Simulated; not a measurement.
The following input was run with an electronic-structure code.

```yaml
crystal:
  lattice:
    - [9.8, 0.0, 0.0]
    - [0.0, 9.3, 0.0]
    - [0.0, 0.0, 3.3419581266]
  atoms:
    - { symbol: V, position: [0.4573729831, 0.5, 0.0], spin: 1.5 }
    - { symbol: O, position: [0.5426270169, 0.5, 0.5], spin: 0.5 }
basis:
  ecutwfc: 420
kpoints:
  mp_grid: { grid: [1, 1, 19] }
hamiltonian:
  xc: pbesol
scf:
  occupations: { method: gaussian, width: 0.05 }
output:
  forces: true
  stress: true
  eigenvalues: true
  populations: true
  write_density: true
  write_potential: true
  elf: true
  volumetric_format: npy
magnetization:
  spin_polarized: true
relax:
  adjacent_minimum: "off"
  f_tol: 0.01
  max_steps: 45
  cell: { fix: [a, b, alpha, beta, gamma], stress_tol: 0.03 }
```

Command:
```bash
dft run input.yaml --threads 2 --pin off --max-ram 5120MiB --backend cpu --events-out ev --progress --plain --runs-dir out
```

All numbers below come from DFT PBEsol, scalar-relativistic, plane waves, PAW.

Part of what the program printed, abridged:

```
Pseudopotentials: kind: paw
Pseudopotential: V, paw, valence charge 13, recommended cutoff 420 eV (normal)
Pseudopotential: O, paw, valence charge 6, recommended cutoff 420 eV (normal)
Functional definition: PBEsol
Crystal: 2 atoms, lattice volume = 304.586 Å³
Basis set: ecut = 420 eV, 5969 PW (Γ), exchange–correlation on 144×128×48 points (8 copies of the dense FFT grid, shifted against one another)
Bands: 15, of which v1, the nominal top of the filled ones, is band 10 counted from 1 (9 counted from 0)
Symmetry: 4 space group operations
Space group: Pmm2 (ITA 25), of the structure as read, at distance tolerance 6.7e-5 Å
Magnetic group: BNS 25.57 (UNI 155), of the structure as read, at distance tolerance 6.7e-5 Å
k-points: 10 of 19
Initial density: superposition of atomic densities (neutral atoms: chi_scale 0, normalization atom)
Starting moments: Σ|m| = 2 μB on 2 of 2 sites
Initial wavefunctions: pseudopotential atomic-orbital guess
Functional: x = pbesol(κ = 0.804, μ = 0.12345679), c = pbesol(β = 0.046)
SCF iter   1: F=—  HF=-3440.803331 eV  |F-HF|=—  |Δ(HF+E_count)|=         —  Δρ=2.31e-2 (↑1.15e-2 ↓2.31e-2) dr2=3.09e0  dr2_m=4.21e-1  M=2.266 μB ∫|m|=2.267 μB  β_m=0.30  ethr=3.10e-3  ⟨swp⟩=5.8  Hψ=1639  notcnv=0
Mixer restart at iter 1: flushing history
spin=Collinear: LDOS preconditioning applied to the charge; magnetization (m = ρ↑ − ρ↓) channel mixes plain (no charge-response kernel on spin).
SCF iter   2: F=—  HF=-3442.273889 eV  |F-HF|=—  |Δ(HF+E_count)|=    1.47e0  Δρ=1.65e-2 (↑1.00e-2 ↓1.65e-2) dr2=1.24e0  dr2_m=3.44e-1  M=2.486 μB ∫|m|=2.487 μB  β_m=0.62  ethr=3.10e-3  ⟨swp⟩=2.1  Hψ=667  notcnv=0  defer=16
SCF iter   3: F=—  HF=-3444.000641 eV  |F-HF|=—  |Δ(HF+E_count)|=    1.73e0  Δρ=7.30e-3 (↑7.30e-3 ↓5.13e-3) dr2=7.94e-2  dr2_m=9.81e-2  M=3.000 μB ∫|m|=3.147 μB  β_m=0.81  ethr=3.10e-3  ⟨swp⟩=2.7  Hψ=641  notcnv=0  defer=17
SCF iter   4: F=—  HF=-3444.156931 eV  |F-HF|=—  |Δ(HF+E_count)|=         —  Δρ=2.50e-3 (↑2.50e-3 ↓1.99e-3) dr2=7.41e-3  dr2_m=1.19e-2  M=3.000 μB ∫|m|=3.362 μB  β_m=0.81  ethr=4.18e-4  ⟨swp⟩=3.2  Hψ=735  notcnv=0  defer=23
SCF iter   5: F=—  HF=-3444.182890 eV  |F-HF|=—  |Δ(HF+E_count)|=   2.60e-2  Δρ=1.47e-3 (↑1.47e-3 ↓8.21e-4) dr2=6.04e-3  dr2_m=2.89e-3  M=3.000 μB ∫|m|=3.363 μB  β_m=0.77  ethr=3.90e-5  ⟨swp⟩=2.5  Hψ=618  notcnv=0  defer=23
SCF iter   6: F=—  HF=-3444.182610 eV  |F-HF|=—  |Δ(HF+E_count)|=   2.80e-4  Δρ=3.96e-4 (↑3.46e-4 ↓3.96e-4) dr2=4.64e-4  dr2_m=2.92e-4  M=3.000 μB ∫|m|=3.371 μB  β_m=0.89  ethr=3.18e-5  ⟨swp⟩=2.4  Hψ=503  notcnv=0  defer=23
SCF iter   7: F=—  HF=-3444.183753 eV  |F-HF|=—  |Δ(HF+E_count)|=   1.14e-3  Δρ=1.20e-4 (↑1.15e-4 ↓1.20e-4) dr2=5.13e-5  dr2_m=3.30e-5  M=3.000 μB ∫|m|=3.375 μB  β_m=0.94  ethr=2.44e-6  ⟨swp⟩=2.0  Hψ=499  notcnv=0  defer=23
SCF iter   8: F=—  HF=-3444.183911 eV  |F-HF|=—  |Δ(HF+E_count)|=   1.58e-4  Δρ=4.76e-5 (↑4.76e-5 ↓2.26e-5) dr2=7.17e-6  dr2_m=1.56e-6  M=3.000 μB ∫|m|=3.376 μB  β_m=0.90  ethr=2.70e-7  ⟨swp⟩=2.1  Hψ=441  notcnv=0  defer=23
SCF iter   9: F=—  HF=-3444.183939 eV  |F-HF|=—  |Δ(HF+E_count)|=   2.82e-5  Δρ=1.16e-5 (↑1.16e-5 ↓3.48e-6) dr2=2.75e-7  dr2_m=1.24e-7  M=3.000 μB ∫|m|=3.376 μB  β_m=0.95  ethr=3.78e-8  ⟨swp⟩=2.5  Hψ=455  notcnv=0  defer=23
SCF iter  10: F=—  HF=-3444.183940 eV  |F-HF|=—  |Δ(HF+E_count)|=   1.06e-6  Δρ=1.65e-6 (↑1.65e-6 ↓1.38e-6) dr2=1.05e-8  dr2_m=3.78e-9  M=3.000 μB ∫|m|=3.376 μB  β_m=0.98  ethr=1.45e-9  ⟨swp⟩=2.1  Hψ=464  notcnv=0  defer=23
SCF iter  11: F=-3444.183940 eV  HF=-3444.183940 eV  |F-HF|=3.07e-9  |Δ(HF+E_count)|=   8.41e-8  Δρ=1.03e-6 (↑1.03e-6 ↓6.42e-7) dr2=3.62e-9  dr2_m=8.35e-10  M=3.000 μB ∫|m|=3.376 μB  ethr=5.55e-11  ⟨swp⟩=9.0  Hψ=1836  notcnv=0
SCF 1 converged in 11 iterations: F = -3444.183940 eV  dr2 = 3.62e-9
relax step   1: F+E_penalty+E_count = -3444.18394009 eV  Δ(F+E_penalty+E_count) = +0.000e0 eV  max|allowed force component| = 2.375e0 eV/Å  Δτ_max = 0.0000 Å  P = -1.430 GPa  Ω = 304.586 Å³  fix = [a, b, alpha, beta, gamma]  reactions: a -1.053, b -0.007 GPa (11 SCF iters, dr2 threshold 1.00e-7 eV, accepted)
Crystal: 2 atoms, lattice volume = 301.555 Å³
Basis set: ecut = 420 eV, 5925 PW (Γ), exchange–correlation on 144×128×48 points (8 copies of the dense FFT grid, shifted against one another)
Initial density: handed on by an earlier stage of this run
Starting moments: Σ|m| = 2 μB on 2 of 2 sites; this step starts from the density that it was given
Initial wavefunctions: those handed on with the density
SCF iter   1: F=—  HF=-3444.394873 eV  |F-HF|=—  |Δ(HF+E_count)|=         —  Δρ=3.25e-3 (↑3.25e-3 ↓2.75e-3) dr2=3.30e-2  dr2_m=1.40e-2  M=3.000 μB ∫|m|=3.346 μB  β_m=0.30  ethr=1.72e-4  ⟨swp⟩=1.0  Hψ=1800  notcnv=0
spin=Collinear: LDOS preconditioning applied to the charge; magnetization (m = ρ↑ − ρ↓) channel mixes plain (no charge-response kernel on spin).
SCF iter   2: F=—  HF=-3444.405952 eV  |F-HF|=—  |Δ(HF+E_count)|=   1.11e-2  Δρ=2.21e-3 (↑2.21e-3 ↓1.73e-3) dr2=1.03e-2  dr2_m=7.20e-3  M=3.000 μB ∫|m|=3.343 μB  β_m=0.52  ethr=1.72e-4  ⟨swp⟩=2.5  Hψ=492  notcnv=0
SCF iter   3: F=—  HF=-3444.421259 eV  |F-HF|=—  |Δ(HF+E_count)|=   1.53e-2  Δρ=5.94e-4 (↑5.94e-4 ↓3.59e-4) dr2=4.34e-4  dr2_m=4.64e-4  M=3.000 μB ∫|m|=3.338 μB  β_m=0.64  ethr=5.43e-5  ⟨swp⟩=2.9  Hψ=565  notcnv=0
SCF iter   4: F=—  HF=-3444.425423 eV  |F-HF|=—  |Δ(HF+E_count)|=   4.16e-3  Δρ=1.98e-4 (↑1.98e-4 ↓1.47e-4) dr2=8.62e-5  dr2_m=4.74e-5  M=3.000 μB ∫|m|=3.337 μB  β_m=0.76  ethr=2.28e-6  ⟨swp⟩=2.5  Hψ=594  notcnv=0
SCF iter   5: F=—  HF=-3444.426029 eV  |F-HF|=—  |Δ(HF+E_count)|=   6.05e-4  Δρ=5.59e-5 (↑5.59e-5 ↓3.68e-5) dr2=9.67e-6  dr2_m=3.58e-6  M=3.000 μB ∫|m|=3.337 μB  β_m=0.81  ethr=4.54e-7  ⟨swp⟩=2.5  Hψ=581  notcnv=0  defer=2
SCF iter   6: F=—  HF=-3444.426049 eV  |F-HF|=—  |Δ(HF+E_count)|=   2.02e-5  Δρ=2.10e-5 (↑2.10e-5 ↓8.14e-6) dr2=9.65e-7  dr2_m=3.50e-7  M=3.000 μB ∫|m|=3.337 μB  β_m=0.85  ethr=5.09e-8  ⟨swp⟩=2.0  Hψ=490  notcnv=0  defer=3
SCF iter   7: F=—  HF=-3444.426051 eV  |F-HF|=—  |Δ(HF+E_count)|=   2.47e-6  Δρ=7.80e-6 (↑7.80e-6 ↓3.55e-6) dr2=7.16e-8  dr2_m=6.55e-8  M=3.000 μB ∫|m|=3.337 μB  β_m=0.92  ethr=5.08e-9  ⟨swp⟩=2.0  Hψ=473  notcnv=0  defer=3
SCF iter   8: F=-3444.426052 eV  HF=-3444.426052 eV  |F-HF|=1.62e-9  |Δ(HF+E_count)|=   7.31e-7  Δρ=1.56e-6 (↑1.56e-6 ↓1.49e-6) dr2=1.35e-8  dr2_m=1.36e-9  M=3.000 μB ∫|m|=3.337 μB  ethr=3.77e-10  ⟨swp⟩=7.7  Hψ=1921  notcnv=0
the starting moments were not kept: 1 of 2 ended reversed and 1 kept their direction, counting a site from 0.1 μB. The largest reversed, site 1 (counted from 0, in the order of the report's site_moments_mub), started with +0.5 μB and closes at -1.5e-1 μB in its sphere.
SCF 2 converged in 8 iterations: F = -3444.426052 eV  dr2 = 1.35e-8
relax step   2: F+E_penalty+E_count = -3444.42605207 eV  Δ(F+E_penalty+E_count) = -2.421e-1 eV  max|allowed force component| = 1.377e0 eV/Å  Δτ_max = 0.0509 Å  P = -0.677 GPa  Ω = 301.555 Å³  energy of the carried Pulay correction = +8.479e-4 eV  fix = [a, b, alpha, beta, gamma]  reactions: a -0.539, b -0.006 GPa (8 SCF iters, dr2 threshold 2.00e-7 eV, accepted)
Crystal: 2 atoms, lattice volume = 301.974 Å³
Basis set: ecut = 420 eV, 5937 PW (Γ), exchange–correlation on 144×128×48 points (8 copies of the dense FFT grid, shifted against one another)
   ...
the starting moments were not kept: 1 of 2 ended reversed and 1 kept their direction, counting a site from 0.1 μB. The largest reversed, site 1 (counted from 0, in the order of the report's site_moments_mub), started with +0.5 μB and closes at -1.4e-1 μB in its sphere.
SCF 5 converged in 8 iterations: F = -3444.520110 eV  dr2 = 1.57e-9
relax step   5: F+E_penalty+E_count = -3444.52010967 eV  Δ(F+E_penalty+E_count) = -1.274e-3 eV  max|allowed force component| = 2.396e-2 eV/Å  Δτ_max = 0.0048 Å  P = +0.029 GPa  Ω = 304.563 Å³  energy of the carried Pulay correction = +6.320e-6 eV  fix = [a, b, alpha, beta, gamma]  reactions: a -0.012, b -0.010 GPa (8 SCF iters, dr2 threshold 1.88e-7 eV, accepted)
Crystal: 2 atoms, lattice volume = 306.161 Å³
Basis set: ecut = 420 eV, 6005 PW (Γ), exchange–correlation on 144×128×48 points (8 copies of the dense FFT grid, shifted against one another)
SCF iter   1: F=—  HF=-3444.519124 eV  |F-HF|=—  |Δ(HF+E_count)|=         —  Δρ=4.25e-4 (↑4.25e-4 ↓3.50e-4) dr2=4.35e-4  dr2_m=2.79e-4  M=3.000 μB ∫|m|=3.314 μB  β_m=0.65  ethr=2.36e-6  ⟨swp⟩=2.3  Hψ=1780  notcnv=0
spin=Collinear: Resta preconditioning applied to the charge; magnetization (m = ρ↑ − ρ↓) channel mixes plain (no charge-response kernel on spin).
SCF iter   2: F=—  HF=-3444.520123 eV  |F-HF|=—  |Δ(HF+E_count)|=   9.99e-4  Δρ=2.22e-4 (↑2.22e-4 ↓1.50e-4) dr2=1.35e-4  dr2_m=5.19e-5  M=3.000 μB ∫|m|=3.313 μB  β_m=0.49  ethr=2.29e-6  ⟨swp⟩=2.3  Hψ=514  notcnv=0
SCF iter   3: F=—  HF=-3444.520308 eV  |F-HF|=—  |Δ(HF+E_count)|=   1.85e-4  Δρ=1.19e-4 (↑1.19e-4 ↓7.54e-5) dr2=1.51e-5  dr2_m=2.05e-5  M=3.000 μB ∫|m|=3.312 μB  β_m=0.61  ethr=7.10e-7  ⟨swp⟩=2.0  Hψ=482  notcnv=0
SCF iter   4: F=—  HF=-3444.520407 eV  |F-HF|=—  |Δ(HF+E_count)|=   9.96e-5  Δρ=5.48e-5 (↑5.48e-5 ↓3.41e-5) dr2=4.92e-6  dr2_m=3.69e-6  M=3.000 μB ∫|m|=3.312 μB  β_m=0.76  ethr=7.97e-8  ⟨swp⟩=2.4  Hψ=469  notcnv=0
SCF iter   5: F=—  HF=-3444.520435 eV  |F-HF|=—  |Δ(HF+E_count)|=   2.73e-5  Δρ=2.49e-5 (↑2.49e-5 ↓7.66e-6) dr2=1.61e-6  dr2_m=5.03e-7  M=3.000 μB ∫|m|=3.311 μB  β_m=0.86  ethr=2.59e-8  ⟨swp⟩=2.4  Hψ=439  notcnv=0
SCF iter   6: F=—  HF=-3444.520440 eV  |F-HF|=—  |Δ(HF+E_count)|=   5.52e-6  Δρ=1.03e-5 (↑1.03e-5 ↓2.75e-6) dr2=3.10e-7  dr2_m=5.87e-8  M=3.000 μB ∫|m|=3.311 μB  β_m=0.73  ethr=8.45e-9  ⟨swp⟩=2.0  Hψ=492  notcnv=0
SCF iter   7: F=—  HF=-3444.520440 eV  |F-HF|=—  |Δ(HF+E_count)|=   6.80e-8  Δρ=1.82e-6 (↑1.82e-6 ↓1.13e-6) dr2=7.05e-9  dr2_m=4.02e-9  M=3.000 μB ∫|m|=3.311 μB  β_m=0.84  ethr=1.63e-9  ⟨swp⟩=2.5  Hψ=440  notcnv=0
SCF iter   8: F=-3444.520440 eV  HF=-3444.520440 eV  |F-HF|=7.65e-9  |Δ(HF+E_count)|=   6.06e-8  Δρ=1.29e-6 (↑1.29e-6 ↓5.56e-7) dr2=1.02e-8  dr2_m=7.12e-10  M=3.000 μB ∫|m|=3.311 μB  β_m=0.83  ethr=3.71e-11  ⟨swp⟩=6.1  Hψ=1598  notcnv=0
SCF iter   9: F=-3444.520440 eV  HF=-3444.520440 eV  |F-HF|=1.14e-10  |Δ(HF+E_count)|=  7.42e-10  Δρ=1.30e-7 (↑1.30e-7 ↓1.13e-7) dr2=1.59e-10  dr2_m=8.77e-12  M=3.000 μB ∫|m|=3.311 μB  β_m=0.91  ethr=3.71e-11  ⟨swp⟩=5.0  Hψ=1371  notcnv=0
SCF iter  10: F=-3444.520440 eV  HF=-3444.520440 eV  |F-HF|=1.91e-11  |Δ(HF+E_count)|=  3.18e-12  Δρ=5.18e-8 (↑5.18e-8 ↓4.00e-8) dr2=2.54e-11  dr2_m=7.53e-13  M=3.000 μB ∫|m|=3.311 μB  ethr=1.00e-12  ⟨swp⟩=3.9  Hψ=1166  notcnv=0
the starting moments were not kept: 1 of 2 ended reversed and 1 kept their direction, counting a site from 0.1 μB. The largest reversed, site 1 (counted from 0, in the order of the report's site_moments_mub), started with +0.5 μB and closes at -1.4e-1 μB in its sphere.
SCF 6 converged in 10 iterations: F = -3444.520440 eV  dr2 = 2.54e-11
relax step   6: F+E_penalty+E_count = -3444.52044037 eV  Δ(F+E_penalty+E_count) = -3.307e-4 eV  max|allowed force component| = 1.070e-2 eV/Å  Δτ_max = 0.0085 Å  P = -0.011 GPa  Ω = 306.161 Å³  energy of the carried Pulay correction = -4.374e-4 eV  fix = [a, b, alpha, beta, gamma]  reactions: a -0.010, b -0.011 GPa (10 SCF iters, dr2 threshold 3.59e-8 eV, accepted)
Crystal: 2 atoms, lattice volume = 306.200 Å³
Basis set: ecut = 420 eV, 6013 PW (Γ), exchange–correlation on 144×128×48 points (8 copies of the dense FFT grid, shifted against one another)
SCF iter   1: F=—  HF=-3444.520430 eV  |F-HF|=—  |Δ(HF+E_count)|=         —  Δρ=3.19e-5 (↑3.19e-5 ↓3.07e-5) dr2=2.10e-6  dr2_m=1.93e-6  M=3.000 μB ∫|m|=3.311 μB  β_m=0.65  ethr=1.14e-8  ⟨swp⟩=2.5  Hψ=1635  notcnv=0
spin=Collinear: Resta preconditioning applied to the charge; magnetization (m = ρ↑ − ρ↓) channel mixes plain (no charge-response kernel on spin).
SCF iter   2: F=—  HF=-3444.520435 eV  |F-HF|=—  |Δ(HF+E_count)|=   5.11e-6  Δρ=1.49e-5 (↑1.49e-5 ↓1.00e-5) dr2=2.65e-7  dr2_m=3.41e-7  M=3.000 μB ∫|m|=3.311 μB  β_m=0.59  ethr=1.11e-8  ⟨swp⟩=2.0  Hψ=407  notcnv=0
SCF iter   3: F=—  HF=-3444.520436 eV  |F-HF|=—  |Δ(HF+E_count)|=   1.11e-6  Δρ=4.65e-6 (↑4.65e-6 ↓2.78e-6) dr2=3.93e-8  dr2_m=3.03e-8  M=3.000 μB ∫|m|=3.311 μB  β_m=0.70  ethr=1.40e-9  ⟨swp⟩=2.0  Hψ=441  notcnv=0
SCF iter   4: F=—  HF=-3444.520436 eV  |F-HF|=—  |Δ(HF+E_count)|=   9.96e-8  Δρ=1.53e-6 (↑1.53e-6 ↓6.51e-7) dr2=1.70e-8  dr2_m=8.43e-10  M=3.000 μB ∫|m|=3.311 μB  β_m=0.69  ethr=2.07e-10  ⟨swp⟩=2.5  Hψ=488  notcnv=0
SCF iter   5: F=—  HF=-3444.520436 eV  |F-HF|=—  |Δ(HF+E_count)|=   2.78e-8  Δρ=6.29e-7 (↑6.29e-7 ↓3.14e-7) dr2=1.17e-9  dr2_m=2.80e-10  M=3.000 μB ∫|m|=3.311 μB  β_m=0.83  ethr=8.96e-11  ⟨swp⟩=2.6  Hψ=466  notcnv=0
SCF iter   6: F=-3444.520436 eV  HF=-3444.520436 eV  |F-HF|=2.78e-9  |Δ(HF+E_count)|=   9.31e-9  Δρ=7.53e-7 (↑7.53e-7 ↓3.12e-7) dr2=3.45e-9  dr2_m=1.77e-10  M=3.000 μB ∫|m|=3.311 μB  ethr=6.18e-12  ⟨swp⟩=4.5  Hψ=1387  notcnv=0
the starting moments were not kept: 1 of 2 ended reversed and 1 kept their direction, counting a site from 0.1 μB. The largest reversed, site 1 (counted from 0, in the order of the report's site_moments_mub), started with +0.5 μB and closes at -1.4e-1 μB in its sphere.
SCF 7 converged in 6 iterations: F = -3444.520436 eV  dr2 = 3.45e-9
relax step   7: F+E_penalty+E_count = -3444.52043609 eV  Δ(F+E_penalty+E_count) = +4.280e-6 eV  max|allowed force component| = 3.688e-4 eV/Å  Δτ_max = 0.0007 Å  P = -0.006 GPa  Ω = 306.200 Å³  energy of the carried Pulay correction = -4.480e-4 eV  fix = [a, b, alpha, beta, gamma]  reactions: a -0.007, b -0.011 GPa (6 SCF iters, dr2 threshold 7.15e-9 eV, accepted)
Initial wavefunctions: pseudopotential atomic-orbital guess (no wavefunctions were taken with the density)
SCF iter   1: F=—  HF=-3444.520326 eV  |F-HF|=—  |Δ(HF+E_count)|=         —  Δρ=1.40e-5 (↑1.40e-5 ↓1.30e-5) dr2=3.61e-7  dr2_m=1.56e-8  M=3.000 μB ∫|m|=3.311 μB  β_m=0.65  ethr=2.49e-7  ⟨swp⟩=3.0  Hψ=2462  notcnv=0
spin=Collinear: Resta preconditioning applied to the charge; magnetization (m = ρ↑ − ρ↓) channel mixes plain (no charge-response kernel on spin).
SCF iter   2: F=—  HF=-3444.520751 eV  |F-HF|=—  |Δ(HF+E_count)|=   4.25e-4  Δρ=7.01e-6 (↑7.01e-6 ↓6.44e-6) dr2=3.03e-7  dr2_m=3.96e-9  M=3.000 μB ∫|m|=3.311 μB  β_m=0.36  ethr=1.90e-9  ⟨swp⟩=2.7  Hψ=527  notcnv=0
SCF iter   3: F=—  HF=-3444.520739 eV  |F-HF|=—  |Δ(HF+E_count)|=   1.20e-5  Δρ=5.08e-6 (↑5.08e-6 ↓4.77e-6) dr2=2.91e-8  dr2_m=2.12e-9  M=3.000 μB ∫|m|=3.311 μB  β_m=0.68  ethr=1.59e-9  ⟨swp⟩=2.0  Hψ=410  notcnv=0
SCF iter   4: F=—  HF=-3444.520835 eV  |F-HF|=—  |Δ(HF+E_count)|=   9.58e-5  Δρ=8.86e-7 (↑8.86e-7 ↓4.72e-7) dr2=6.71e-9  dr2_m=4.68e-10  M=3.000 μB ∫|m|=3.311 μB  β_m=0.84  ethr=1.53e-10  ⟨swp⟩=3.9  Hψ=598  notcnv=0
SCF iter   5: F=—  HF=-3444.520838 eV  |F-HF|=—  |Δ(HF+E_count)|=   3.04e-6  Δρ=6.02e-7 (↑6.02e-7 ↓4.33e-7) dr2=2.82e-9  dr2_m=1.21e-10  M=3.000 μB ∫|m|=3.311 μB  β_m=0.81  ethr=3.53e-11  ⟨swp⟩=2.5  Hψ=421  notcnv=0
SCF iter   6: F=—  HF=-3444.520838 eV  |F-HF|=—  |Δ(HF+E_count)|=   4.54e-7  Δρ=2.54e-7 (↑2.54e-7 ↓1.08e-7) dr2=2.62e-10  dr2_m=3.07e-11  M=3.000 μB ∫|m|=3.311 μB  β_m=0.76  ethr=1.49e-11  ⟨swp⟩=2.5  Hψ=426  notcnv=0
SCF iter   7: F=—  HF=-3444.520840 eV  |F-HF|=—  |Δ(HF+E_count)|=   2.13e-6  Δρ=1.51e-7 (↑1.51e-7 ↓3.98e-8) dr2=4.45e-11  dr2_m=1.99e-11  M=3.000 μB ∫|m|=3.311 μB  β_m=0.88  ethr=1.38e-12  ⟨swp⟩=3.5  Hψ=589  notcnv=0
SCF iter   8: F=—  HF=-3444.520840 eV  |F-HF|=—  |Δ(HF+E_count)|=   1.14e-9  Δρ=4.58e-8 (↑4.58e-8 ↓8.61e-9) dr2=5.47e-12  dr2_m=1.48e-12  M=3.000 μB ∫|m|=3.311 μB  β_m=0.90  ethr=1.00e-12  ⟨swp⟩=2.4  Hψ=389  notcnv=0
SCF iter   9: F=—  HF=-3444.520840 eV  |F-HF|=—  |Δ(HF+E_count)|=  7.05e-11  Δρ=2.59e-8 (↑2.59e-8 ↓5.00e-9) dr2=2.45e-12  dr2_m=4.37e-13  M=3.000 μB ∫|m|=3.311 μB  β_m=0.95  ethr=1.00e-12  ⟨swp⟩=1.5  Hψ=338  notcnv=0
SCF iter  10: F=-3444.520840 eV  HF=-3444.520840 eV  |F-HF|=1.23e-11  |Δ(HF+E_count)|=  5.00e-11  Δρ=6.59e-9 (↑6.59e-9 ↓2.70e-9) dr2=2.56e-13  dr2_m=2.77e-14  M=3.000 μB ∫|m|=3.311 μB  ethr=1.00e-12  ⟨swp⟩=3.9  Hψ=1089  notcnv=0
the starting moments were not kept: 1 of 2 ended reversed and 1 kept their direction, counting a site from 0.1 μB. The largest reversed, site 1 (counted from 0, in the order of the report's site_moments_mub), started with +0.5 μB and closes at -1.4e-1 μB in its sphere.
SCF 8 converged in 10 iterations: F = -3444.520840 eV  dr2 = 2.56e-13
WARN: The output density's exchange-correlation potential varies sharply where the density is thin. Do not read a vacuum level from v_tot or v_xc, or from such a field of the output density. On a cell that repeats whose density bears no net charge and no dipole along the vacuum's axis use v_es (v_loc + v_h of the components); under efield.dipole_correction with no amplitude use v_es + v_field, which holds any external_charges[].barrier, or the levels of the report's work_function block, which leave it out; under a non-zero efield.amplitude the vacuum is tilted and has no level; on a cell that repeats and bears such a dipole with no correction it is tilted too, and efield.dipole_correction wi ...
SCF converged after 10 iterations
Magnetization: 3.0000 μB (11.0000 up, 8.0000 down)
Absolute magnetization: 3.3109 μB (∫|ρ↑−ρ↓|, with the PAW one-centre terms)
Spin contamination: 0.0228 ħ² per cell (⟨S²⟩ above its minimum at these occupations)
Per-site moments (μB) at R_I (Å): [(1.62892271, 0.73036058), (-0.14377981, 0.73036058)]
Free energy (F): -3444.520840 eV
Harris-Foulkes:  -3444.520840 eV  (|F-HF|=1.23e-11)
Internal energy: -3444.518985 eV  (E = F + TS)
E sigma→0 (E₀):  -3444.519912 eV
Entropy (-TS):   -0.001856 eV (-0.928 meV/atom)
Fermi energy:    -2.863841 eV
--- Per-component energies (eV) ---
  E_band       = -474.951562
  E_kinetic    = 507.253344
  E_local      = -5077.222153  (includes V_loc(G=0)·N_el)
  E_nonlocal   = 9.083414
  E_hartree    = 2287.729274
  E_xc         = -197.968551
  E_vxc        = -252.454787  (∫ρ·V_xc dr)
  E_paw        = -1241.669871  (= ΣΔE_a)
  E_vpaw       = -237.072622  (= ΣTr[D̂ρ^β])
  E_aug_tail   = 0.002713  (compensation charges beyond the density's cutoff)
  E_ewald      = 268.087877
  E_core_change = 0.184967  (= ΣΔE_core)
  E_smearing   = -0.001856  (= −TS)
--- Forces (eV/Å), atoms counted from 1 ---
  atom   1  V      0.00019380     0.00000000     0.00000000
  atom   2  O     -0.00019316     0.00000000     0.00000000
--- Stress (GPa, compression-positive) ---
       -0.005384       0.000000       0.000000
        0.000000      -0.010033       0.000000
        0.000000       0.000000      -0.001102
  P = ⅓ Tr σ = -0.0055 GPa (-0.055 kbar)
--- Band table (eV; the first three rows and the last of 20) ---
  k-point 0 ↑: bands = ["-67.6358", "-41.9486", "-41.5216", "-41.5091", "-21.8343", "-7.9855", "-7.7723", "-6.8931", "-3.6237", "-3.0843", "-2.9962", "-2.9264", "-0.4315", "0.3999", "0.5690"]
  k-point 1 ↑: bands = ["-67.6357", "-41.9526", "-41.5214", "-41.5088", "-21.8108", "-8.1859", "-7.5667", "-6.9266", "-3.6146", "-3.0875", "-3.0740", "-2.7735", "-0.5418", "0.4370", "0.5916"]
  k-point 2 ↑: bands = ["-67.6352", "-41.9639", "-41.5208", "-41.5081", "-21.7422", "-8.4460", "-7.2941", "-7.0198", "-3.5908", "-3.1529", "-3.0476", "-2.5324", "-0.7977", "0.4993", "0.6584"]
  k-point 9 ↓: bands = ["-65.3668", "-40.4839", "-38.9607", "-38.9186", "-21.0688", "-8.9310", "-7.6595", "-6.9685", "-0.9109", "-0.5957", "-0.3378", "-0.2153", "0.6244", "3.0087", "3.4862"]
--- Relaxed structure (7 steps of the walk, 7 accepted, 1 SCFs on fresh bases) ---
  F+E_penalty+E_count = -3444.52084033 eV   max|allowed force component| = 1.935e-4 eV/Å   (the final SCF, on the basis selected at the relaxed cell)
  cell:  # Å, volume = 306.1997 Å³
    - [9.8, 0.0, 0.0]
    - [0.0, 9.3, 0.0]
    - [0.0, 0.0, 3.35966359]
  atoms:
    - { symbol: V, position: [0.47145194, 0.5, 0.0] }
    - { symbol: O, position: [0.52854805, 0.5, 0.5] }
--- Löwdin populations: 2 sites ---
  site symbol q [e]    m [muB]
     0      V     12.1783     3.0917
     1      O      6.7165    -0.1548
  spilling = 0.005535 (of n_electrons = 19.000000)
```

The relaxation met its thresholds.

Time: 88 s on 2 threads of Intel(R) Xeon(R) Platinum 8259CL CPU @ 2.50GHz (Skylake/Cascade Lake) (shared host), peak memory 0.61 GiB.

The cell holds one magnetic atom, so it can only be ferromagnetic; an antiferromagnetic order may lie lower.